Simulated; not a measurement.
# ScF3 (Pm-3m) in the unnamed code: band structure with HSE06

Aim: the band structure of ScF3 with HSE06.

Program: the unnamed code. These are calculated values, not measurements. Logs are shortened: lines on timing, memory, paths and dates and some standing lists are left out, and cuts for length are marked.

## (1) Starting point

It takes space group Pm-3m (No. 221, cubic). Conventional cell: a = 4.012 Å, b = 4.012 Å, c = 4.012 Å, α = 90.00°, β = 90.00°, γ = 90.00°. Around Sc (site symmetry m-3m) lie 6 F at 2.01 Å. F (site symmetry 4/mmm) is surrounded by 2 Sc at 2.01 Å.

## (2) Band structure, HSE06

input.yaml reads:

```yaml
crystal:
  lattice:
    - [4.01245, 0.0, 0.0]
    - [0.0, 4.01245, 0.0]
    - [0.0, 0.0, 4.01245]
  atoms:
    - { symbol: Sc, position: [0.0, 0.0, 0.0] }
    - { symbol: F, position: [0.0, 0.0, 0.5] }
    - { symbol: F, position: [0.0, 0.5, 0.0] }
    - { symbol: F, position: [0.5, 0.0, 0.0] }
hamiltonian:
  xc: hse06
  pseudopotentials: { kind: paw }
kpoints:
  mp_grid: { grid: [4, 4, 4] }
  band_path:
    path:
      - [[0.0, 0.0, 0.0], [0.0, 0.5, 0.0], [0.5, 0.5, 0.0], [0.0, 0.0, 0.0], [0.5, 0.5, 0.5], [0.0, 0.5, 0.0]]
      - [[0.5, 0.5, 0.0], [0.5, 0.5, 0.5]]
    npoints: 4
scf:
  occupations: { method: fermi_dirac, width: 0.05 }
  n_extra_bands: 10
output:
  forces: true
  stress: true
  eigenvalues: true
  fatbands: false
  write_density: true
  write_potential: true
  elf: true
  volumetric_format: npy
```

Potentials or basis: unnamed-code PAW.

Command:

```console
$ dft run input.yaml --threads 2 --pin off --max-ram 5632MiB --backend cpu --events-out ev --progress --plain --runs-dir out
```

Log:

```text
Warning: output.stress: scf.convergence.dr2_threshold = 1e-7 eV (the SCF's general default) is looser than the 4e-10 eV advised for a printed stress (1e-10 eV for each atom of the cell: 4). What an SCF threshold leaves in a stress goes as its square root, and in the free energy as the threshold itself, and one threshold admits the most on a small cell: of the crystals measured, under no hybrid functional and no lock of the moments, on runs that ended without the residual-converged pass, on stresses that held no estimate of that error, the worst erred by over 100 MPa in a component at 1e-7 eV an atom and by under 5 at 1e-10. Set scf.convergence.dr2_threshold to 4e-10 eV or tighter. The threshold is an SCF's pass mark: one that does not reach it within its budget of iterations ends unconverged, or closes short of it on a stop that the run arms, and scf.convergence.dr2_threshold's page says what that costs each kind of run
Warning: output.stress: scf.exx.energy_threshold = 1e-6 eV is looser than the 4e-8 eV advised for a stress under a hybrid functional (1e-8 eV for each atom of the cell: 4). Every SCF of the exchange loop can meet its threshold on dr2 while the loop round them stops early: no threshold on dr2 bounds what that leaves in the stress. Set scf.exx.energy_threshold to 4e-8 eV or tighter. The threshold is the loop's pass mark: a loop that does not reach it within its budget of cycles ends unconverged, and scf.exx.energy_threshold's page has the law
Warning: RAYON_NUM_THREADS=2 ignored (pool sized by the plan → 2); use --threads N
scf.n_extra_bands = 10 over 16 filled bands (N_el = 32.0): the run solves 26 bands
Engine: dft, aarch64-unknown-linux-gnu
Pseudopotentials: kind: paw
Pseudopotential: Sc, paw, valence charge 11, recommended cutoff 420 eV (normal), Sc.paw
Pseudopotential: F, paw, valence charge 7, recommended cutoff 420 eV (normal), F.paw
Functional definition: HSE06
  parameter a = 0.25
  parameter omega = 0.11/bohr
  exchange = pbe_x - a*pbe_x_sr(omega) + a*exact_x_sr(omega)
  correlation = pbe_c
Crystal: 4 atoms, lattice volume = 64.599 Å³
Basis set: ecut = 420 eV, 1237 PW (Γ), exchange–correlation on 54×54×54 points (8 copies of the dense FFT grid, shifted against one another)
Bands: 26, of which v1, the nominal top of the filled ones, is band 16 counted from 1 (15 counted from 0)
Symmetry: 48 space group operations
Space group: Pm-3m (ITA 221), of the structure as read, at distance tolerance 4.0e-5 Å
k-points: 10 of 64
Non-local potential: Sc, projectors of the file, l = 0: 3, l = 1: 2, l = 2: 3, l = 3: 1
Non-local potential: F, projectors of the file, l = 0: 2, l = 1: 2, l = 2: 1
PAW form: soft (Blöchl's): semilocal exchange-correlation on the pseudo side does not see the compensation charge
PAW frozen core: Sc, regenerated for the run's functional, and the local potential with it (the file was generated under x = pbe(κ = 0.804, μ = 0.2195149727645171), c = pbe(β = 0.06672455060314922))
PAW frozen core: F, regenerated for the run's functional, and the local potential with it (the file was generated under x = pbe(κ = 0.804, μ = 0.2195149727645171), c = pbe(β = 0.06672455060314922))
PAW one-centre angular grid: Sc, 590 points (default); XC on 64 Gauss nodes
PAW one-centre angular grid: F, 110 points (default); XC on 64 Gauss nodes
Initial density: superposition of atomic densities (neutral atoms: chi_scale 0, normalization atom), corrected by the library's trained network
Initial wavefunctions: pseudopotential atomic-orbital guess
Functional: x = pbe(κ = 0.804, μ = 0.2195149727645171), c = pbe(β = 0.06672455060314922), warm-up for x = pbe(κ = 0.804, μ = 0.2195149727645171) + 0.25 (exact − pbe) at short range (hse, ω = 0.20786987370883472 Å⁻¹), c = pbe(β = 0.06672455060314922); HSE06 as pw.x's `hse` composes it (authors' and Libxc's form: `xc: wpbeh`)
SCF iter   1: F=—  HF=-4568.434644 eV  |F-HF|=—  |Δ(HF+E_count)|=         —  Δρ=6.50e-4  dr2=7.15e-5  ethr=1.77e-3  ⟨swp⟩=2.1  Hψ=1735  notcnv=0
[... 25 lines left out ...]
SCF iter   4: F=-4568.490590 eV  HF=-4568.490590 eV  |F-HF|=5.00e-11  |Δ(HF+E_count)|=   2.22e-8  Δρ=6.87e-7  dr2=3.08e-10  ethr=1.67e-10  ⟨swp⟩=3.0  Hψ=509  notcnv=0
SCF 3 converged in 4 iterations: F = -4568.490590 eV  dr2 = 3.08e-10
  Residual-converged pass: ⟨swp⟩=3.0  Hψ=440  notcnv=0  max |occ|·‖R‖ = 2.4e-6 eV (tolerance 2.4e-6 eV)  dr2=3.06e-10  dr2_onsite=1.79e-11  max |Δocc| = 0.0e0
hybrid outer 2: dexx = +5.221e-7 eV, tail = 1.33e-8 eV, Δε = 1.90e-3 eV (about 4.21e-5 eV left of the loop's levels)
NSCF: frozen V_eff on 26 k-points
hybrid SCF converged: 2 outer / 10 inner (+2 warm-up), last move |dexx| = 5.22e-7 eV, tail = 1.33e-8 eV
Stability not checked: this state was not tested for a lower state beside it, because the functional holds exact exchange (a hybrid, or Hartree-Fock), whose exchange loop this test does not read (fock_operator; see scf.lower_state_search)
Free energy (F): -4568.490590 eV
Frozen-core exchange: fock
Harris-Foulkes:  -4568.490590 eV  (|F-HF|=5.00e-11)
Internal energy: -4568.490590 eV  (E = F + TS)
E sigma→0 (E₀):  -4568.490590 eV
Fermi energy:    2.599407 eV
--- Per-component energies (eV) ---
  E_band       = -464.782498
  E_kinetic    = 888.367236
  E_local      = -3371.703994  (includes V_loc(G=0)·N_el)
  E_nonlocal   = 290.790984
  E_hartree    = 1277.202917
  E_xc         = -276.875179
  E_vxc        = -348.261728  (∫ρ·V_xc dr)
  E_exx        = -114.185854  (= α·E_x^exact, valence–valence)
  E_paw        = -1510.573829  (= ΣΔE_a)
  E_vpaw       = -250.015758  (= ΣTr[D̂ρ^β])
  E_aug_tail   = 0.006250  (compensation charges beyond the density's cutoff)
  E_ewald      = -1751.265938
  E_core_change = -0.253183  (= ΣΔE_core)
  E_smearing   = -0.000000  (= −TS)
  E_closure    = -0.000000  (closes the sum)
  Σ components = -4568.490590   (vs F -4568.490590, Δ=0.00e0)
--- Forces (eV/Å), atoms counted from 1 ---
  atom   1  Sc    -0.00000000    -0.00000000    -0.00000000
  atom   2  F      0.00000000    -0.00000000     0.00000000
  atom   3  F      0.00000000     0.00000000     0.00000000
  atom   4  F      0.00000000    -0.00000000     0.00000000
  max |Σ_I F_I| component: 3.08e-29 eV/Å
--- Stress (GPa, compression-positive) ---
        1.631000       0.000000       0.000000
        0.000000       1.631000       0.000000
        0.000000       0.000000       1.631000
  P = ⅓ Tr σ = 1.6310 GPa (16.310 kbar)
--- Band table (eV; the first three rows and the last of 10) ---
  k-point 0: bands = ["-50.6283", "-27.7311", "-27.7311", "-27.7311", "-23.4921", "-23.2182", "-23.2182", "-3.6187", "-3.6187", "-3.6187", "-2.4555", "-2.4555", "-2.4555", "-2.3618", "-2.3618", "-2.3618", "7.0258", "7.0258", "7.0258", "8.1245", "8.7109", "8.7109", "16.5700", "16.5700", "17.6299", "17.6299"]
  k-point 1: bands = ["-50.6259", "-28.0142", "-27.7282", "-27.7282", "-23.4112", "-23.2156", "-22.7820", "-4.2172", "-3.5393", "-3.5393", "-2.8526", "-2.6810", "-2.6810", "-2.5163", "-2.3891", "-2.3891", "7.0487", "7.4867", "7.4867", "8.7271", "8.8600", "9.6992", "14.1204", "17.1557", "17.8477", "17.8477"]
  k-point 2: bands = ["-50.6235", "-28.2554", "-27.7252", "-27.7252", "-23.3947", "-23.2130", "-22.3088", "-4.9540", "-3.3858", "-3.3858", "-3.1004", "-2.9968", "-2.9968", "-2.5756", "-2.3882", "-2.3882", "7.0718", "7.9563", "7.9563", "8.7425", "9.9521", "10.6485", "12.2569", "17.8753", "18.5035", "18.5035"]
  k-point 9: bands = ["-50.6142", "-28.2415", "-28.2415", "-28.2415", "-22.2993", "-22.2993", "-22.2993", "-5.0468", "-4.8766", "-4.8766", "-4.1353", "-4.1353", "-4.1353", "-1.8466", "-1.8466", "-1.8466", "8.7432", "8.7432", "8.7432", "11.7381", "11.7381", "12.0120", "15.7385", "15.7385", "15.7385", "15.8261"]
```

bands.tsv:

```text
# k_distance	band_0	band_1	band_2	band_3	band_4	band_5	band_6	band_7	band_8	band_9	band_10	band_11	band_12	band_13	band_14	band_15	band_16	band_17	band_18	band_19	band_20	band_21	band_22	band_23	band_24	band_25
[... 40 lines left out ...]
5.723821	-53.214195	-30.841873	-30.841873	-30.773839	-25.039312	-24.899395	-24.899395	-7.607095	-7.476927	-7.272662	-6.741488	-6.637998	-6.637998	-4.513897	-4.513897	-4.446580	6.027582	6.027582	6.132926	8.810077	9.137564	9.480303	12.106144	12.106144	13.210964	13.372192
5.919561	-53.213579	-30.840875	-30.840875	-30.840875	-24.898717	-24.898717	-24.898717	-7.646198	-7.476004	-7.476004	-6.734742	-6.734742	-6.734742	-4.446000	-4.446000	-4.446000	6.143837	6.143837	6.143837	9.138744	9.138744	9.412583	13.139141	13.139141	13.139141	13.226749
```

rho_z.tsv:

```text
# z_ang	rho[e/angstrom^3]
# format = dft-planar-average/11
# lattice	4.012450000	0.000000000	0.000000000
# lattice	0.000000000	4.012450000	0.000000000
# lattice	0.000000000	0.000000000	4.012450000
# sites	4
# site	21	0.000000000	0.000000000	0.000000000
# site	9	0.000000000	0.000000000	2.006225000
# site	9	0.000000000	2.006225000	0.000000000
# site	9	2.006225000	0.000000000	0.000000000
0.000000	1.666712e0
0.148609	1.521520e0
0.297219	1.152595e0
0.445828	7.297536e-1
0.594437	4.052115e-1
0.743046	2.128264e-1
[... 19 lines left out ...]
3.715231	1.152595e0
3.863841	1.521520e0
```

Wall time 1.8 min (2 threads of Arm Neoverse V1, shared host); peak memory 0.9 GiB.

Results:

- Free energy: -4568.4906 eV
- Pressure: 1.6 GPa
- Band gap on the k mesh: 8.87 eV, indirect (least direct gap 9.39 eV)
- Band gap along the path: 8.87 eV, indirect (least direct gap 9.39 eV)

Levels at the corners of the path, in eV from the valence-band top:
| point | band 13 | band 14 | band 15 | band 16 | band 17 | band 18 | band 19 | band 20 |
| --- | --- | --- | --- | --- | --- | --- | --- | --- |
| Γ | -0.61 | -0.52 | -0.52 | -0.52 | 8.87 | 8.87 | 8.87 | 9.97 |
| X | -1.15 | -0.73 | -0.54 | -0.54 | 8.92 | 9.80 | 9.80 | 10.59 |
| M | -1.13 | -0.97 | -0.97 | 0.00 | 9.85 | 9.85 | 10.52 | 11.28 |
| Γ | -0.61 | -0.52 | -0.52 | -0.52 | 8.87 | 8.87 | 8.87 | 9.97 |
| R | -2.29 | 0.00 | 0.00 | 0.00 | 10.59 | 10.59 | 10.59 | 13.58 |
| X | -1.15 | -0.73 | -0.54 | -0.54 | 8.92 | 9.80 | 9.80 | 10.59 |
| M | -1.13 | -0.97 | -0.97 | 0.00 | 9.85 | 9.85 | 10.52 | 11.28 |
| R | -2.29 | 0.00 | 0.00 | 0.00 | 10.59 | 10.59 | 10.59 | 13.58 |

Caveat: the PAW data sets come from PBE, with cores solved anew for the run's functional, which leaves a small shift of forces and pressure; the thresholds are loose for stress.
